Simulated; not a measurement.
# MgSe (Fm-3m): notebook

Aim: see how the results for MgSe move with the level of theory and the settings. Levels: PBEsol+D4, revPBE+D3(BJ), PBE. Tasks: band structure, single point.

Program: an electronic-structure code. These are calculated values, not measurements. Logs are shortened: lines on timing, memory, paths and dates and some standing lists are left out, and cuts for length are marked.

## 1. The structure

Symmetry: Fm-3m, No. 225, cubic system. Conventional cell: a = 5.451 Å, b = 5.451 Å, c = 5.451 Å, α = 90.00°, β = 90.00°, γ = 90.00°. Se (site symmetry m-3m) is surrounded by 6 Mg at 2.73 Å. Mg (site symmetry m-3m) is surrounded by 6 Se at 2.73 Å.

## 2. Band structure, PBEsol+D4 (cell squeezed)

Input file input.yaml:

```yaml
crystal:
  lattice: { a: 3.7487843653, b: 3.7487843653, c: 3.7487843653, alpha: 60.0, beta: 60.0, gamma: 60.0 }
  atoms:
    - { symbol: Se, position: [0.5, 0.5, 0.5] }
    - { symbol: Mg, position: [0.0, 0.0, 0.0] }
kpoints:
  mp_grid: { grid: [8, 8, 8] }
  band_path:
    path:
      - [0.0, 0.0, 0.0]
      - [0.5, 0.0, 0.5]
      - [0.5, 0.25, 0.75]
      - [0.375, 0.375, 0.75]
      - [0.0, 0.0, 0.0]
      - [0.5, 0.5, 0.5]
      - [0.625, 0.25, 0.625]
      - [0.5, 0.25, 0.75]
    npoints: 10
scf:
  occupations: { method: cold, width: 0.15 }
hamiltonian:
  xc: pbesol
  dispersion: d4
  pseudopotentials:
    kind: all_electron
    lapw: { basis_error: 0.001 }
    relativity: none
output:
  forces: true
  stress: true
  eigenvalues: true
basis:
  ecutwfc: 500
```

Potentials or basis: all-electron LAPW, non-relativistic.

Run with:

```console
$ dft run input.yaml --threads 1 --pin off --max-ram 2560MiB --backend cpu --events-out ev --progress --plain --runs-dir out
```

Standard output:

```text
Warning: RAYON_NUM_THREADS=1 ignored (pool sized by the plan → 1); use --threads N
LAPW: plane waves up to 11.456 Å⁻¹, error target 1.0e-3 eV per atom; the cutoff is typed (target and bands ask for 206.9 eV, largest radius times wave number 15.9, largest estimated error of a free atom 8.0e-8 eV); Mg in spheres of 1.260 Å, 10 of its electrons in bands, Dirac shells []; Se in spheres of 1.390 Å, 24 of its electrons in bands, Dirac shells [] (how accurate: hamiltonian.pseudopotentials.lapw.basis_error, Limitations)
Engine: dft, aarch64-unknown-linux-gnu
Pseudopotentials: kind: all_electron
Pseudopotential: Se, LAPW, valence charge 24, lapw/all_electron/none/Se, Schrödinger's equation, point nucleus
Pseudopotential: Mg, LAPW, valence charge 10, lapw/all_electron/none/Mg, Schrödinger's equation, point nucleus
Functional definition: PBEsol
  exchange = pbesol_x
  correlation = pbesol_c
Crystal: 2 atoms, lattice volume = 37.253 Å³
Basis set: ecut = 500.00000000000006 eV, 941 PW (Γ), exchange–correlation at level 2
Bands: 21, of which v1, the nominal top of the filled ones, is band 17 counted from 1 (16 counted from 0)
Symmetry: 48 space group operations
Space group: Fm-3m (ITA 225), of the structure as read, at distance tolerance 3.3e-5 Å
k-points: 29 of 512
Non-local potential: Se, projectors of the file, none
Non-local potential: Mg, projectors of the file, none
Initial density: superposition of atomic densities (chi_scale 0.1, normalization cell, long waves kept (reshape's long-wave potential 0.00 eV rms))
Initial wavefunctions: plane waves of lowest kinetic energy (no species holds an atomic orbital)
Functional: x = pbesol(κ = 0.804, μ = 0.12345679012345678), c = pbesol(β = 0.046)
iter 1 solved again at ethr=1.77e-3 eV; its pass at ethr=1.00e-1 eV (dr2=6.03e-1 eV) is discarded
SCF iter   1: F=—  HF=-70732.799137 eV  |F-HF|=—  |Δ(HF+E_count)|=         —  Δρ=3.06e-2  dr2=6.03e-1  ethr=1.77e-3  ⟨swp⟩=2.0  Hψ=4042  notcnv=0
preconditioner: auto → none  [insulator: Δε(μ)=2.651 eV  Ē_g=11.977 eV  σ=0.150 eV  W_gap=1.00  n_scr=14 (ndim 8)  ℏωp=17.2 eV  f_vac=0.000  D(μ)=-0.00/eV (n_scr^D=0)  ε∞_Penn≈3.1]
iter 2 solved again at ethr=8.97e-5 eV; its pass at ethr=1.77e-3 eV (dr2=3.05e-2 eV) is discarded
SCF iter   2: F=—  HF=-70732.560704 eV  |F-HF|=—  |Δ(HF+E_count)|=   2.38e-1  S|Δr|=    0.00e0  Δρ=7.71e-3  dr2=3.05e-2  ethr=8.97e-5  ⟨swp⟩=2.0  Hψ=3101  notcnv=0
SCF iter   3: F=—  HF=-70732.554264 eV  |F-HF|=—  |Δ(HF+E_count)|=         —  Δρ=2.96e-3  dr2=4.37e-3  ethr=8.96e-5  ⟨swp⟩=2.0  Hψ=1740  notcnv=0
the basis was enlarged: its passes take 167.0 KiB over the memory plan, 1 of 1 planned eigensolver slots
SCF iter   4: F=—  HF=-70732.553969 eV  |F-HF|=—  |Δ(HF+E_count)|=   2.95e-4  S|Δr|=    0.00e0  Δρ=6.20e-4  dr2=1.08e-4  ethr=1.28e-5  ⟨swp⟩=2.0  Hψ=1740  notcnv=0
SCF iter   5: F=—  HF=-70732.553987 eV  |F-HF|=—  |Δ(HF+E_count)|=   1.85e-5  S|Δr|=    0.00e0  Δρ=1.03e-4  dr2=3.21e-6  ethr=3.16e-7  ⟨swp⟩=2.2  Hψ=1751  notcnv=0
SCF iter   6: F=—  HF=-70732.553989 eV  |F-HF|=—  |Δ(HF+E_count)|=   2.00e-6  S|Δr|=    0.00e0  Δρ=1.22e-5  dr2=4.46e-8  ethr=9.45e-9  ⟨swp⟩=2.0  Hψ=1740  notcnv=0
SCF iter   7: F=-70732.553989 eV  HF=-70732.553989 eV  |F-HF|=5.09e-10  |Δ(HF+E_count)|=   4.13e-8  S|Δr|=    0.00e0  Δρ=1.01e-6  dr2=2.15e-10  ethr=1.31e-10  ⟨swp⟩=2.7  Hψ=1787  notcnv=0
SCF 1 converged in 7 iterations: F = -70732.553989 eV  dr2 = 2.15e-10
NSCF: frozen V_eff on 71 k-points
SCF converged after 7 iterations
Stability not checked: this state was not tested for a lower state beside it, because cold or Methfessel-Paxton smearing, or corrected tetrahedra, fill the levels in a way that the test cannot read (fill_not_monotonic; see scf.lower_state_search)
Free energy (F): -70732.553989 eV
Harris-Foulkes:  -70732.553989 eV  (|F-HF|=5.09e-10)
Internal energy: -70732.553989 eV  (E = F + TS)
E sigma→0 (E₀):  -70732.553989 eV
Fermi energy:    10.176447 eV
Step filling:    the computed levels leave a gap of 1.9544 eV = 13.0 smearing widths at the electron count; against every level under it full and every level over it empty, smearing changes F+E_penalty+E_count by +1.95e-22 meV and its σ→0 estimate by -1.23e-19 meV
--- Per-component energies (eV) ---
  E_band       = -1869.707150
  E_kinetic    = 70680.045221
  E_xc         = -2757.157014
  E_electrostatic = -138655.067085  (all electrons and nuclei)
  E_disp       = -0.375111  (pairwise vdW)
  E_smearing   = 0.000000  (= −TS)
  E_closure    = 0.000000  (closes the sum)
  E_atoms      = -70724.096559  (free atoms, spherical and without spin; not in F)
  Σ components = -70732.553989   (vs F -70732.553989, Δ=0.00e0)
  Basis errors (estimates in eV, not in F): energy 4.1e-5 per atom: plane waves 3.9e-7 (3.3e-7 summed), levels above the bands 0.0e0, relativity 0.0e0, radial functions 4.0e-5, core shells 8.5e-15; eigenvalues (radial functions only) 2.9e-6; not estimated: angular momenta, meshes, grids; target (lapw.basis_error) 1.0e-3; muffin-tin radii Mg 1.260 Å, Se 1.390 Å
--- Forces (eV/Å), atoms counted from 1 ---
  atom   1  Se     0.00000000    -0.00000000     0.00000000
  atom   2  Mg     0.00000000     0.00000000    -0.00000000
  max |Σ_I F_I| component: 6.64e-30 eV/Å
--- Stress (GPa, compression-positive) ---
        5.273183      -0.000000       0.000000
       -0.000000       5.273183       0.000000
        0.000000       0.000000       5.273183
  P = ⅓ Tr σ = 5.2732 GPa (52.732 kbar)
--- Band table (eV; the first three rows and the last of 29) ---
  k-point 0: bands = ["-189.8558", "-135.2466", "-135.2466", "-135.2466", "-65.4183", "-38.5757", "-38.5757", "-38.5679", "-38.5679", "-38.5679", "-32.7008", "-32.7008", "-32.7008", "-3.9690", "9.0945", "9.0945", "9.0945", "12.6465", "16.3348", "16.3348", "16.3348"]
  k-point 1: bands = ["-189.8558", "-135.2466", "-135.2466", "-135.2466", "-65.4183", "-38.5757", "-38.5757", "-38.5679", "-38.5678", "-38.5678", "-32.7016", "-32.7008", "-32.7008", "-3.8061", "7.8574", "8.9708", "8.9708", "13.4754", "16.1177", "16.6143", "16.6143"]
  k-point 2: bands = ["-189.8558", "-135.2466", "-135.2466", "-135.2466", "-65.4182", "-38.5758", "-38.5758", "-38.5678", "-38.5677", "-38.5677", "-32.7036", "-32.7009", "-32.7009", "-3.3604", "5.8761", "8.7070", "8.7070", "13.5839", "16.1704", "16.1704", "17.3689"]
  k-point 28: bands = ["-189.8558", "-135.2466", "-135.2466", "-135.2466", "-65.4179", "-38.5758", "-38.5756", "-38.5676", "-38.5676", "-38.5670", "-32.7043", "-32.7043", "-32.7026", "-2.0401", "5.3312", "5.3312", "6.2516", "13.9495", "16.3731", "16.6582", "16.6582"]
```

Run time: 27 s. Hardware: 1 thread of Arm Neoverse V1, shared host; peak memory 0.44 GiB.

What came out:

- Free energy: -70732.5540 eV
- Pressure: 5.3 GPa
- Band gap on the k mesh: 1.95 eV, indirect (least direct gap 3.55 eV)
- Band gap along the path: 1.95 eV, indirect (least direct gap 3.55 eV)

Levels at the corners of the path, in eV from the valence-band top:
| point | band 14 | band 15 | band 16 | band 17 | band 18 | band 19 | band 20 | band 21 |
| --- | --- | --- | --- | --- | --- | --- | --- | --- |
| Γ | -13.06 | 0.00 | 0.00 | 0.00 | 3.55 | 7.24 | 7.24 | 7.24 |
| X | -11.19 | -4.79 | -2.03 | -2.03 | 1.95 | 3.54 | 12.53 | 12.90 |
| W | -11.13 | -3.76 | -3.76 | -2.84 | 4.86 | 7.28 | 7.56 | 7.56 |
| K | -11.19 | -4.26 | -3.73 | -1.65 | 3.10 | 6.28 | 9.24 | 10.23 |
| Γ | -13.06 | 0.00 | 0.00 | 0.00 | 3.55 | 7.24 | 7.24 | 7.24 |
| L | -11.61 | -5.48 | -0.70 | -0.70 | 3.96 | 6.09 | 6.09 | 9.23 |
| U | -11.19 | -4.26 | -3.73 | -1.65 | 3.10 | 6.28 | 9.24 | 10.23 |
| W | -11.13 | -3.76 | -3.76 | -2.84 | 4.86 | 7.28 | 7.56 | 7.56 |

Caveat: relativity is left out, which matters for the heavier elements.

## 3. Band structure, revPBE+D3(BJ), collinear spin, ferromagnetic start, moments held on the sites

Input file input.yaml:

```yaml
crystal:
  lattice:
    - [0.0, 2.7255, 2.7255]
    - [2.7255, 0.0, 2.7255]
    - [2.7255, 2.7255, 0.0]
  atoms:
    - { symbol: Se, position: [0.5, 0.5, 0.5], spin: 0.5 }
    - { symbol: Mg, position: [0.0, 0.0, 0.0] }
kpoints:
  mp_grid: { grid: [8, 8, 8] }
  band_path:
    path:
      - [0.0, 0.0, 0.0]
      - [0.5, 0.0, 0.5]
      - [0.5, 0.25, 0.75]
      - [0.375, 0.375, 0.75]
      - [0.0, 0.0, 0.0]
      - [0.5, 0.5, 0.5]
      - [0.625, 0.25, 0.625]
      - [0.5, 0.25, 0.75]
    npoints: 8
scf:
  occupations: { method: fermi_dirac, width: 0.1 }
hamiltonian:
  xc: revpbe
  dispersion: d3bj
  pseudopotentials: { kind: all_electron, lapw: { basis_error: 0.001 } }
magnetization:
  spin_polarized: true
  spin_locking: { lock_spins: true }
output:
  forces: true
  stress: true
  eigenvalues: true
```

Potentials or basis: all-electron LAPW, scalar-relativistic.

Run with:

```console
$ dft run input.yaml --threads 1 --pin off --max-ram 2560MiB --backend cpu --events-out ev --progress --plain --runs-dir out
```

Standard output:

```text
Warning: output.stress: the lock of the moments that magnetization.spin_locking holds to the close lets an SCF meet its threshold on dr2 anywhere within the lock's freeze window, and the stress can move with the moments there: no threshold on dr2 bounds that. The window is the square root of the freeze energy over magnetization.spin_locking.lambda. Set magnetization.spin_locking.freeze_energy_tol to 1e-7 of magnetization.spin_locking.lambda or tighter (1e-7 eV at magnetization.spin_locking.lambda's default), and hold the SCF's own gates tight with it: the threshold on dr2 and, on a non-collinear run, whose gate on the magnetisation can be let go, scf.convergence.magnetization_residual_energy_tol, under 2e-7 eV over the cell's volume in cubic angstroms (a run under these bars is not thereby shown to hold its stress)
Warning: RAYON_NUM_THREADS=1 ignored (pool sized by the plan → 1); use --threads N
LAPW: plane waves up to 7.088 Å⁻¹, error target 1.0e-3 eV per atom; small_component_spin mean_spin; Mg in spheres of 1.296 Å, 10 of its electrons in bands, Dirac shells []; Se in spheres of 1.429 Å, 24 of its electrons in bands, Dirac shells [] (how accurate: hamiltonian.pseudopotentials.lapw.basis_error, Limitations)
[... 1 set-up line as earlier in the session ...]
[... 88 lines left out ...]
  P = ⅓ Tr σ = -0.5974 GPa (-5.974 kbar)
--- Band table (eV; the first three rows and the last of 58) ---
  k-point 0 ↑: bands = ["-200.9602", "-140.3632", "-140.3632", "-140.3632", "-67.3512", "-40.5527", "-40.5527", "-40.5471", "-40.5471", "-40.5471", "-33.9679", "-33.9679", "-33.9679", "-6.6571", "6.2358", "6.2358", "6.2358", "10.4202", "15.3363", "15.3363", "15.3363", "17.5923"]
  k-point 1 ↑: bands = ["-200.9602", "-140.3632", "-140.3632", "-140.3632", "-67.3512", "-40.5527", "-40.5527", "-40.5470", "-40.5470", "-40.5470", "-33.9684", "-33.9679", "-33.9679", "-6.5513", "5.3858", "6.1583", "6.1583", "11.1877", "14.9668", "15.5336", "15.5336", "16.8587"]
  k-point 2 ↑: bands = ["-200.9602", "-140.3632", "-140.3632", "-140.3632", "-67.3511", "-40.5527", "-40.5527", "-40.5470", "-40.5469", "-40.5469", "-33.9696", "-33.9680", "-33.9680", "-6.2750", "3.9213", "5.9843", "5.9843", "11.9706", "15.0435", "15.0435", "15.2343", "17.4420"]
  k-point 28 ↓: bands = ["-196.2529", "-135.6445", "-135.6445", "-135.6445", "-67.3949", "-35.8007", "-35.8006", "-35.7937", "-35.7937", "-35.7932", "-34.0216", "-34.0216", "-34.0203", "-1.3681", "5.5673", "5.5673", "6.3346", "13.3905", "15.1984", "16.0796", "16.0796", "21.7381"]
```

It took 24 s on 1 thread of Arm Neoverse V1, shared host; peak memory 0.31 GiB.

What came out:

| Property | Result |
| --- | --- |
| Free energy | -71586.6970 eV |
| Band gap on the k mesh | 0.28 eV, indirect (least direct gap 0.72 eV) |
| Band gap along the path | 0.28 eV, indirect (least direct gap 0.72 eV) |
| Net moment | 0.00 μB per cell |
| Absolute moment | 1.03 μB per cell |
| Site moments | Se +0.50; Mg -0.15 μB |

Levels at the corners of the path, in eV from the valence-band top:
Spin up:
| point | band 13 | band 14 | band 15 | band 16 | band 17 | band 18 | band 19 | band 20 | band 21 | band 22 |
| --- | --- | --- | --- | --- | --- | --- | --- | --- | --- | --- |
| Γ | -43.67 | -16.35 | -3.46 | -3.46 | -3.46 | 0.72 | 5.64 | 5.64 | 5.64 | 7.89 |
| X | -43.67 | -15.28 | -6.84 | -4.83 | -4.83 | 0.32 | 2.40 | 9.26 | 10.29 | 10.29 |
| W | -43.67 | -15.26 | -6.02 | -6.02 | -5.29 | 2.46 | 5.36 | 5.50 | 5.50 | 11.29 |
| K | -43.67 | -15.29 | -6.41 | -5.98 | -4.56 | 1.45 | 4.25 | 7.00 | 7.46 | 8.76 |
| Γ | -43.67 | -16.35 | -3.46 | -3.46 | -3.46 | 0.72 | 5.64 | 5.64 | 5.64 | 7.89 |
| L | -43.67 | -15.51 | -7.38 | -3.93 | -3.93 | 2.15 | 4.45 | 4.45 | 6.84 | 9.45 |
| U | -43.67 | -15.29 | -6.41 | -5.98 | -4.56 | 1.45 | 4.25 | 7.00 | 7.46 | 8.76 |
| W | -43.67 | -15.26 | -6.02 | -6.02 | -5.29 | 2.46 | 5.36 | 5.50 | 5.50 | 11.29 |
Spin down:
| point | band 15 | band 16 | band 17 | band 18 | band 19 | band 20 |
| --- | --- | --- | --- | --- | --- | --- |
| Γ | 0.00 | 0.00 | 0.00 | 1.63 | 5.89 | 5.89 |
| X | -5.17 | -2.25 | -2.25 | 0.28 | 2.27 | 11.19 |
| W | -4.13 | -4.13 | -3.36 | 3.69 | 5.50 | 6.38 |
| K | -4.64 | -4.21 | -1.83 | 1.55 | 5.12 | 7.79 |
| Γ | 0.00 | 0.00 | 0.00 | 1.63 | 5.89 | 5.89 |
| L | -5.97 | -0.71 | -0.71 | 2.41 | 4.56 | 4.56 |
| U | -4.64 | -4.21 | -1.83 | 1.55 | 5.12 | 7.79 |
| W | -4.13 | -4.13 | -3.36 | 3.69 | 5.50 | 6.38 |

Caveat: the SCF stop doesn't bound the stress; each atom's moment is held at its typed value, so this isn't a free magnetic state; the starting moments weren't kept. revPBE gaps usually lie below the measured ones, often by a third to a half.

[end of part 1 of 2]
